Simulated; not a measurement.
SbAs:

```xyz
2
Lattice="2.0128 1.1621 3.6123 -2.0128 1.1621 3.6123 0.0000 -2.3241 3.6123" Properties=species:S:1:pos:R:3 pbc="T T T"
Sb    0.0000    0.0000    5.4185
As    0.0000    0.0000    0.0000
```

Measurements of this composition are mostly on another form, of space group No. 160.

Base run:

```yaml
Program: an electronic-structure code
Functional: r2SCAN
Potentials_or_basis: built-in PAW
Cutoff: 500 eV
Density_cutoff: 2000 eV
k_mesh: 8 × 8 × 8
Occupations: fermi-dirac, width 0.05 eV
Spin: no spin polarisation
```

Its results: band gap on the k mesh none (metal or under the smearing width); pressure -2.8 GPa.

Problem. The run is repeated on the same cell with these changes: functional from r2SCAN to LDA; cutoff from 500 eV to 420 eV; density cutoff from 2000 eV to 1680 eV; occupations from fermi-dirac, width 0.05 eV to tetrahedron. What comes out?

Solution. Band gap on the k mesh none (metal or under the smearing width); pressure -5.2 GPa.

Caveats: the PAW data sets come from PBE, with cores solved anew for the run's functional, which leaves a small shift of forces and pressure.

Not every run made on this cell is shown here.

Wall-clock times with 2 atoms in the input: LDA single point, 4.4 s on one thread of Intel Xeon at 2.3 GHz; r2SCAN band structure, 9 s on 2 threads of AMD EPYC 7R43 (Zen 3). This isn't a like-for-like benchmark. The hosts were shared, so the times are rough. The program was a development build.
